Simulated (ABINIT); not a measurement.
A run of ABINIT 10.8.3 (patched build) is set up as follows.

Contents of run.abi:

```
# Pseudopotentials
pp_dirpath "./"
pseudos "As.upf, Sc.upf"

# Structure
acell 7.3012052915 7.3012052915 7.3012052915
rprim
     0.0000000000     0.7071067812     0.7071067812
     0.7071067812     0.0000000000     0.7071067812
     0.7071067812     0.7071067812     0.0000000000
ntypat 2
znucl 33 21
natom 2
typat 1 2
xred
     0.5000000000     0.5000000000     0.5000000000
     0.0000000000     0.0000000000     0.0000000000

# Plane-wave basis
ecut 40.0

# k points
kptopt 1
ngkpt 6 6 6
nshiftk 1
shiftk 0.0 0.0 0.0

# Exchange and correlation
ixc 7

# Bands and occupations
nband 17
occopt 3
tsmear 0.05 eV

# SCF cycle
nstep 100
tolvrs 1.0e-10

# Output
iomode 3
prtwf 0
prtden 0
prteig 0
prtebands 0
enunit 1
```

Potentials or basis: PseudoDojo NC SR LDA v0.4.1 standard.

Launch:

```bash
$ abinit run.abi > log 2>&1
```

(1) Estimate the band gap on the k mesh.

(2) Predict the pressure.

## Answers

(1) none (metal or under the smearing width).

(2) -5.5 GPa.

The LDA single point behind this (2 atoms in its input) needed 33 s on one thread of Arm Neoverse V2. The host was shared with other jobs.
